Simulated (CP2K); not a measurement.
# SiO2 (I-42d) in CP2K: settings compared

Aim: see how the results for SiO2 move with the level of theory and the settings. Levels: PBE, LDA, PBEsol, BLYP. Tasks: single point.

Program: CP2K 2026.2. These are calculated values, not measurements. Logs are shortened: lines on timing, memory, paths and dates and some standing lists are left out, and cuts for length are marked.

## 1. The structure

It takes space group I-42d (No. 122, tetragonal). The conventional cell has a = 4.955 Å, b = 4.955 Å, c = 7.311 Å, α = 90.00°, β = 90.00°, γ = 90.00°. Around Si (site symmetry -4) lie 4 O at 1.61 Å. O (site symmetry 2) is surrounded by 2 Si at 1.61 Å.

The cell comes from a database or a generator and needn't be the stable form of this composition.

## 2. Single point, PBE

The input, sio2_scf.inp:

```
&GLOBAL
  PROJECT sio2_scf
  RUN_TYPE ENERGY_FORCE
  PRINT_LEVEL LOW
&END GLOBAL
&FORCE_EVAL
  METHOD QS
  STRESS_TENSOR ANALYTICAL
  &DFT
    BASIS_SET_FILE_NAME BASIS_MOLOPT_UZH
    POTENTIAL_FILE_NAME POTENTIAL_UZH
    &MGRID
      CUTOFF 850
      REL_CUTOFF 60
      NGRIDS 5
    &END MGRID
    &QS
      METHOD GPW
      EPS_DEFAULT 1.0E-9
    &END QS
    &KPOINTS
      SCHEME MONKHORST-PACK 8 8 8
      GAMMA_CENTERED T
      SYMMETRY T
      SYMMETRY_BACKEND SPGLIB
    &END KPOINTS
    &SCF
      SCF_GUESS ATOMIC
      EPS_SCF 1.0E-6
      MAX_SCF 100
      ADDED_MOS 18
      CHOLESKY OFF
      EPS_EIGVAL 1.0E-7
      &DIAGONALIZATION ON
        ALGORITHM STANDARD
      &END DIAGONALIZATION
      &MIXING ON
        METHOD BROYDEN_MIXING
        ALPHA 0.4
        BETA 1.5
        NBUFFER 8
      &END MIXING
      &SMEAR ON
        METHOD FERMI_DIRAC
        ELECTRONIC_TEMPERATURE [K] 580.226
      &END SMEAR
    &END SCF
    &XC
      &XC_FUNCTIONAL
        &GGA_X_PBE
        &END GGA_X_PBE
        &GGA_C_PBE
        &END GGA_C_PBE
      &END XC_FUNCTIONAL
    &END XC
    &PRINT
      &KPOINTS ON
      &END KPOINTS
      &MULLIKEN ON
      &END MULLIKEN
      &MO ON
        ENERGIES T
        OCCUPATION_NUMBERS T
        &EACH
          QS_SCF 0
        &END EACH
        ADD_LAST NUMERIC
      &END MO
    &END PRINT
  &END DFT
  &SUBSYS
    &CELL
      A 5.0633850638 0.0000000000 0.0000000000
      B 0.2152702479 5.0588068776 0.0000000000
      C -2.6393276558 -2.5294034388 3.5034177703
      PERIODIC XYZ
    &END CELL
    &COORD
      SCALED
      Si  0.7500000000 0.2500000000 0.5000000000
      Si  0.0000000000 0.0000000000 0.0000000000
      O   0.8750000000 0.0282138700 0.6532138700
      O   0.7782138700 0.1250000000 0.1532138700
      O   0.9717861300 0.6250000000 0.8467861300
      O   0.3750000000 0.2217861300 0.3467861300
    &END COORD
    &KIND Si
      BASIS_SET DZVP-MOLOPT-PBE-GTH-q4
      POTENTIAL GTH-PBE-q4
    &END KIND
    &KIND O
      BASIS_SET DZVP-MOLOPT-PBE-GTH-q6
      POTENTIAL GTH-PBE-q6
    &END KIND
    &PRINT
      &ATOMIC_COORDINATES ON
      &END ATOMIC_COORDINATES
      &CELL ON
      &END CELL
    &END PRINT
  &END SUBSYS
  &PRINT
    &FORCES ON
    &END FORCES
    &STRESS_TENSOR ON
    &END STRESS_TENSOR
  &END PRINT
&END FORCE_EVAL
```

Potentials or basis: POTENTIAL_UZH Si GTH-PBE-q4, O GTH-PBE-q6; DZVP-MOLOPT-PBE-GTH basis.

Run with:

```
> OMP_NUM_THREADS=1 mpirun -n 2 cp2k.psmp -i sio2_scf.inp -o sio2_scf.out
```

sio2_scf.out:

```text

 CP2K| version string:                                       CP2K version 2026.2
 CP2K| Input file name                                              sio2_scf.inp

 GLOBAL| Force Environment number                                              1
 GLOBAL| Basis set file name                                    BASIS_MOLOPT_UZH
 GLOBAL| Potential file name                                       POTENTIAL_UZH
 GLOBAL| MM Potential file name                                     MM_POTENTIAL
 GLOBAL| Coordinate file name                                      __STD_INPUT__
 GLOBAL| Method name                                                        CP2K
 GLOBAL| Project name                                                   sio2_scf
 GLOBAL| Run type                                                   ENERGY_FORCE
 GLOBAL| FFT library                                                       FFTW3
 GLOBAL| Diagonalization library                                       ScaLAPACK
 GLOBAL| Cholesky decomposition library                                ScaLAPACK
 GLOBAL| DGEMM library                                                      BLAS
 GLOBAL| Direct generalized diagonalization requested                          F
 GLOBAL| Matrix multiplication library                                 ScaLAPACK
 GLOBAL| Global print level                                                  LOW
 GLOBAL| Total number of message passing processes                             2
 GLOBAL| Number of threads for this process                                    1
 GLOBAL| CPU model name                                                  UNKNOWN

 CELL| Volume [angstrom^3]:                                            89.738950
 CELL| Vector a [angstrom]:       5.063     0.000     0.000   |a| =     5.063385
 CELL| Vector b [angstrom]:       0.215     5.059     0.000   |b| =     5.063385
 CELL| Vector c [angstrom]:      -2.639    -2.529     3.503   |c| =     5.063385
 CELL| Angle (b,c), alpha [degree]:                                   121.416643
 CELL| Angle (a,c), beta  [degree]:                                   121.416643
 CELL| Angle (a,b), gamma [degree]:                                    87.563331
 CELL| Numerically orthorhombic:                                              NO
 CELL| Periodicity                                                           XYZ

 CELL_REF| Volume [angstrom^3]:                                        89.738950
 CELL_REF| Vector a [angstrom     5.063     0.000     0.000   |a| =     5.063385
 CELL_REF| Vector b [angstrom     0.215     5.059     0.000   |b| =     5.063385
 CELL_REF| Vector c [angstrom    -2.639    -2.529     3.503   |c| =     5.063385
 CELL_REF| Angle (b,c), alpha [degree]:                               121.416643
 CELL_REF| Angle (a,c), beta  [degree]:                               121.416643
 CELL_REF| Angle (a,b), gamma [degree]:                                87.563331
 CELL_REF| Numerically orthorhombic:                                          NO
 CELL_REF| Periodicity                                                       XYZ
[... 10 lines left out ...]

  Total number of            - Atomic kinds:                                   2
                             - Atoms:                                          6
                             - Shell sets:                                     6
                             - Shells:                                        30
                             - Primitive Cartesian functions:                 28
                             - Cartesian basis functions:                     84
                             - Spherical basis functions:                     78

  Maximum angular momentum of- Orbital basis functions:                        2
                             - Local part of the GTH pseudopotential:          2
                             - Non-local part of the GTH pseudopotential:      2

 MODULE QUICKSTEP: ATOMIC COORDINATES IN ANGSTROM

   Atom Kind Element         X             Y             Z       Z(eff)     Mass
      1    1 Si   14      2.531693      0.000000      1.751709   4.0000  28.0855
      2    1 Si   14      0.000000      0.000000      0.000000   4.0000  28.0855
      3    2 O     8      2.712490     -1.509513      2.288481   6.0000  15.9994
      4    2 O     8      3.562924      0.244811      0.536772   6.0000  15.9994
      5    2 O     8      2.820125      1.019891      2.966646   6.0000  15.9994
      6    2 O     8      1.031231      0.244811      1.214937   6.0000  15.9994

 SCF PARAMETERS         Density guess:                                    ATOMIC
                        --------------------------------------------------------
                        max_scf:                                             100
[... 7 lines left out ...]
                        --------------------------------------------------------
[... 45 lines left out ...]
     5 Broy./Diag. 0.40E+00    1.5     0.00588500       -72.0660073845  1.56E-01
     6 Broy./Diag. 0.40E+00    1.5     0.00418724       -72.2600984184 -1.94E-01
     7 Broy./Diag. 0.40E+00    1.5     0.00094249       -72.2821417601 -2.20E-02
     8 Broy./Diag. 0.40E+00    1.5     0.00262081       -72.2980283584 -1.59E-02
     9 Broy./Diag. 0.40E+00    1.5     0.00053194       -72.3163522627 -1.83E-02
    10 Broy./Diag. 0.40E+00    1.5     0.00017499       -72.3150287396  1.32E-03
    11 Broy./Diag. 0.40E+00    1.5     0.00003392       -72.3176110564 -2.58E-03
    12 Broy./Diag. 0.40E+00    1.5     0.00000481       -72.3175525103  5.85E-05
    13 Broy./Diag. 0.40E+00    1.5     0.00000803       -72.3173000251  2.52E-04
    14 Broy./Diag. 0.40E+00    1.5     0.00000094       -72.3172992253  8.00E-07

  *** SCF run converged in    14 steps ***

  Electronic density on regular grids:        -31.9999999585        0.0000000415
  Core density on regular grids:               31.9999999816       -0.0000000184
  Total charge density on r-space grids:        0.0000000231
  Total charge density g-space grids:           0.0000000231

  Overlap energy of the core charge distribution:               0.00000008951407
  Self energy of the core charge distribution:               -186.68346529646794
  Core Hamiltonian energy:                                     53.22765940444103
  Hartree energy:                                              78.05102742576378
  Exchange-correlation energy:                                -16.91252084857196
  Electronic entropic energy:                                  -0.00000000000000
  Fermi energy:                                                 0.15313148753397

  Total energy:                                               -72.31729922532104
  Total energy (extrapolated to T->0):                        -72.31729922532104

 MO| EIGENVALUES AND OCCUPATION NUMBERS FOR K POINT 1
 MO|
 MO|  Index      Eigenvalue [a.u.]        Eigenvalue [eV]             Occupation
 MO|      1              -0.689422             -18.760118               2.000000
 MO|      2              -0.669433             -18.216202               2.000000
 MO|      3              -0.638098             -17.363538               2.000000
 MO|      4              -0.637367             -17.343627               2.000000
 MO|      5              -0.292748              -7.966071               2.000000
 MO|      6              -0.251297              -6.838139               2.000000
[... 26 lines left out ...]
 MO|     33               0.923503              25.129797               0.000000
 MO|     34               0.999765              27.204979               0.000000
 MO| Sum:                                                              32.000000
 MO| E(Fermi):            0.153131 a.u.          4.166920 eV
 MO| Band gap:            0.343742 a.u.          9.353690 eV
[... 528 lines left out ...]
 MO|     33               0.916670              24.943865               0.000000
 MO|     34               0.919951              25.033137               0.000000
 MO| Sum:                                                              32.000000
 MO| E(Fermi):            0.153131 a.u.          4.166920 eV
 MO| Band gap:            0.286683 a.u.          7.801037 eV

 [... the levels of further k-points ...]

 !-----------------------------------------------------------------------------!
                     Mulliken Population Analysis

 #  Atom  Element  Kind  Atomic population                           Net charge
       1     Si       1          2.965915                              1.034085
       2     Si       1          2.965915                              1.034085
       3     O        2          6.517043                             -0.517043
       4     O        2          6.517043                             -0.517043
       5     O        2          6.517043                             -0.517043
       6     O        2          6.517043                             -0.517043
 # Total charge                             32.000000                 -0.000000

 !-----------------------------------------------------------------------------!

 ENERGY| Total FORCE_EVAL ( QS ) energy [hartree]            -72.317300367578994

 FORCES| Atomic forces [hartree/bohr]
 FORCES|   Atom     x               y               z               |f|
 FORCES|      1  1.92745268E-07  1.80760340E-07 -1.21396921E-09   2.64247068E-07
 FORCES|      2  1.91785857E-07  1.83499552E-07  9.26355875E-10   2.65433154E-07
 FORCES|      3  2.93446679E-03 -3.04718491E-03 -4.22690575E-03   5.98023105E-03
 FORCES|      4 -2.93230594E-03  3.04455463E-03 -4.23033397E-03   5.98025555E-03
 FORCES|      5  2.91718389E-03 -3.05914494E-03  4.23023955E-03   5.98023881E-03
 FORCES|      6 -2.91963741E-03  3.06131407E-03  4.22700662E-03   5.98026015E-03
 FORCES| Sum     9.18562099E-08 -9.68937382E-08  6.17585309E-09
 FORCES| Total atomic force                                       1.33656653E-07

 STRESS| Analytical stress tensor [bar]
 STRESS|                        x                   y                   z
 STRESS|      x        4.44377409357E+04  -1.36287823554E+03  -4.44095363157E-01
 STRESS|      y       -1.36287823554E+03   4.45537416627E+04  -4.29234375110E-01
 STRESS|      z       -4.44095363157E-01  -4.29234375110E-01   4.58579581526E+04
 STRESS| 1/3 Trace                                             4.49498135836E+04
 STRESS| Determinant                                           9.07075086218E+13

 STRESS| Eigenvectors and eigenvalues of the analytical stress tensor [bar]
 STRESS|                        1                   2                   3
 STRESS| Eigenvalues   4.31316293138E+04   4.58579582888E+04   4.58598531483E+04
 STRESS|      x           0.721982936325     -0.001122265894     -0.691909950915
 STRESS|      y           0.691910823977      0.000843631179      0.721982478977
 STRESS|      z           0.000226539505      0.999999014402     -0.001385595236
```

Wall time 24 s (2 MPI ranks of Arm Neoverse V2, shared host).

Results:

* Free energy: -1967.8538 eV
* Pressure: 4.5 GPa
* Largest force: 0.308 eV/Å
* Band gap on the k mesh: 6.66 eV, direct
* Mulliken charges: Si +1.03; O -0.52 e

Forces on the atoms (eV/Å):
```
Si   0.000  0.000  0.000
Si   0.000  0.000  0.000
O    0.151 -0.157 -0.217
O   -0.151  0.157 -0.218
O    0.150 -0.157  0.218
O   -0.150  0.157  0.217
```

Caveat: Mulliken charges move with the basis; the basis of atomic orbitals isn't converged, which shifts pressures, moduli and gaps.

## 3. Single point, LDA

Edit sio2_scf.inp of step 2 so:

```diff
@@ -49,6 +49,6 @@
       &XC_FUNCTIONAL
-        &GGA_X_PBE
-        &END GGA_X_PBE
-        &GGA_C_PBE
-        &END GGA_C_PBE
+        &LDA_X
+        &END LDA_X
+        &LDA_C_PW
+        &END LDA_C_PW
       &END XC_FUNCTIONAL
```

Potentials or basis: POTENTIAL_UZH Si GTH-PBE-q4, O GTH-PBE-q6; DZVP-MOLOPT-PBE-GTH basis.

Run with:

```
> OMP_NUM_THREADS=1 mpirun -n 2 cp2k.psmp -i sio2_scf.inp -o sio2_scf.out
```

Run time: 23 s. Hardware: 2 MPI ranks of Arm Neoverse V2, shared host.

Results (log left out):

```
Free energy            : -1960.4386 eV
Pressure               : 3.6 GPa
Largest force          : 0.330 eV/Å
Band gap on the k mesh : 6.44 eV, direct
Mulliken charges       : Si +0.99; O -0.50 e
```

Forces on the atoms (eV/Å):
```
Si   0.000  0.000  0.000
Si   0.000  0.000  0.000
O    0.163 -0.167 -0.233
O   -0.163  0.167 -0.234
O    0.160 -0.170  0.234
O   -0.160  0.170  0.233
```

Stress tensor (GPa, compression positive):
```
 3.52 -0.19  0.00
-0.19  3.53  0.00
 0.00  0.00  3.71
```

Levels at points of the mesh, in eV from the valence-band top:
| k point | band 12 | band 13 | band 14 | band 15 | band 16 | band 17 | band 18 | band 19 | band 20 | band 21 |
| --- | --- | --- | --- | --- | --- | --- | --- | --- | --- | --- |
| (0.00, 0.00, 0.00) | -1.73 | -1.67 | -0.72 | 0.00 | 0.00 | 6.44 | 8.82 | 10.40 | 10.40 | 12.73 |
| (0.00, 0.00, 0.50) | -2.20 | -1.05 | -1.05 | -0.37 | -0.37 | 9.10 | 9.10 | 10.08 | 10.08 | 11.35 |
| (0.00, 0.50, 0.00) | -1.74 | -1.59 | -0.84 | -0.53 | -0.15 | 8.42 | 8.81 | 10.12 | 10.28 | 11.69 |
| (0.50, 0.50, 0.50) | -2.21 | -1.57 | -1.57 | -0.34 | -0.34 | 8.86 | 8.86 | 10.18 | 10.18 | 12.17 |

Caveat: Mulliken charges move with the basis; the potentials were made for another functional, which shifts forces and pressure; the basis of atomic orbitals isn't converged, which shifts pressures, moduli and gaps. Expect the measured gap to be larger: semilocal functionals such as LDA lack the derivative discontinuity.

## 4. Single point, PBEsol

Edit sio2_scf.inp of step 3 so:

```diff
@@ -49,6 +49,6 @@
       &XC_FUNCTIONAL
-        &LDA_X
-        &END LDA_X
-        &LDA_C_PW
-        &END LDA_C_PW
+        &GGA_X_PBE_SOL
+        &END GGA_X_PBE_SOL
+        &GGA_C_PBE_SOL
+        &END GGA_C_PBE_SOL
       &END XC_FUNCTIONAL
```

Run with:

```
> OMP_NUM_THREADS=1 mpirun -n 2 cp2k.psmp -i sio2_scf.inp -o sio2_scf.out
```

Wall time 27 s (2 MPI ranks of Arm Neoverse V2, shared host).

Results (log left out):

- Free energy: -1961.7849 eV
- Pressure: 4.1 GPa
- Largest force: 0.323 eV/Å
- Band gap on the k mesh: 6.59 eV, direct
- Mulliken charges: Si +1.01; O -0.50 e

Forces on the atoms (eV/Å):
```
Si   0.000  0.000  0.000
Si   0.000  0.000  0.000
O    0.161 -0.164 -0.228
O   -0.160  0.163 -0.230
O    0.156 -0.166  0.230
O   -0.157  0.168  0.228
```

Stress tensor (GPa, compression positive):
```
 4.03 -0.18  0.00
-0.18  4.04  0.00
 0.00  0.00  4.21
```

Levels at points of the mesh, in eV from the valence-band top:
| k point | band 13 | band 14 | band 15 | band 16 | band 17 | band 18 | band 19 | band 20 |
| --- | --- | --- | --- | --- | --- | --- | --- | --- |
| (0.00, 0.00, 0.00) | -1.66 | -0.72 | 0.00 | 0.00 | 6.59 | 8.87 | 10.43 | 10.43 |
| (0.00, 0.00, 0.50) | -1.04 | -1.04 | -0.37 | -0.37 | 9.25 | 9.25 | 10.16 | 10.16 |
| (0.00, 0.50, 0.00) | -1.58 | -0.84 | -0.54 | -0.15 | 8.49 | 9.09 | 10.19 | 10.33 |
| (0.50, 0.50, 0.50) | -1.56 | -1.56 | -0.34 | -0.34 | 9.04 | 9.04 | 10.29 | 10.29 |

Caveat: Mulliken charges move with the basis; the potentials were made for another functional, which shifts forces and pressure; the basis of atomic orbitals isn't converged, which shifts pressures, moduli and gaps. A k mesh can miss the band edges.

## 5. Single point, BLYP

Edit sio2_scf.inp of step 4 so:

```diff
@@ -49,6 +49,6 @@
       &XC_FUNCTIONAL
-        &GGA_X_PBE_SOL
-        &END GGA_X_PBE_SOL
-        &GGA_C_PBE_SOL
-        &END GGA_C_PBE_SOL
+        &GGA_X_B88
+        &END GGA_X_B88
+        &GGA_C_LYP
+        &END GGA_C_LYP
       &END XC_FUNCTIONAL
```

Run with:

```
> OMP_NUM_THREADS=1 mpirun -n 2 cp2k.psmp -i sio2_scf.inp -o sio2_scf.out
```

Run time: 24 s. Hardware: 2 MPI ranks of Arm Neoverse V2, shared host.

It converged, with:

```
Free energy            : -1965.1799 eV
Pressure               : 5.3 GPa
Largest force          : 0.345 eV/Å
Band gap on the k mesh : 6.73 eV, direct
Mulliken charges       : Si +1.08; O -0.54 e
```

Forces in eV/Å, atoms in the order of the input:
```
Si   0.000  0.000  0.000
Si   0.000  0.000  0.000
O    0.102 -0.238 -0.229
O   -0.093  0.228 -0.242
O    0.224 -0.103  0.243
O   -0.233  0.112  0.229
```

Stress tensor (GPa, compression positive):
```
 5.31 -0.08  0.00
-0.08  5.32  0.00
 0.00  0.00  5.40
```

Levels at points of the mesh, in eV from the valence-band top:
| k point | band 13 | band 14 | band 15 | band 16 | band 17 | band 18 | band 19 | band 20 |
| --- | --- | --- | --- | --- | --- | --- | --- | --- |
| (0.00, 0.00, 0.00) | -1.63 | -0.71 | 0.00 | 0.00 | 6.73 | 9.19 | 10.75 | 10.75 |
| (0.00, 0.00, 0.50) | -1.01 | -1.01 | -0.36 | -0.36 | 9.42 | 9.42 | 10.42 | 10.42 |
| (0.00, 0.50, 0.00) | -1.53 | -0.82 | -0.52 | -0.15 | 8.68 | 9.19 | 10.43 | 10.59 |
| (0.50, 0.50, 0.50) | -1.52 | -1.52 | -0.33 | -0.33 | 9.18 | 9.18 | 10.49 | 10.49 |

Caveat: Mulliken charges move with the basis; the potentials were made for another functional, which shifts forces and pressure; the basis of atomic orbitals isn't converged, which shifts pressures, moduli and gaps. A k mesh can miss the band edges.

## 6. The runs side by side

| level | gap on the mesh (eV) | pressure (GPa) | largest force (eV/Å) |
| --- | --- | --- | --- |
| PBE | 6.66 | 4.5 | 0.31 |
| LDA | 6.44 | 3.6 | 0.33 |
| PBEsol | 6.59 | 4.1 | 0.32 |
| BLYP | 6.73 | 5.3 | 0.35 |

Alike in all rows: task single point; potentials or basis POTENTIAL_UZH Si GTH-PBE-q4, O GTH-PBE-q6; DZVP-MOLOPT-PBE-GTH basis; no spin polarisation; cell as given; k mesh 8 × 8 × 8; smearing fermi-dirac 0.05 eV.

Caveats: the basis of atomic orbitals isn't converged, which shifts pressures, moduli and gaps; the potentials were made for another functional, which shifts forces and pressure (some runs).

Total energies depend on the potentials used, so only differences within one code and one set of settings carry meaning.
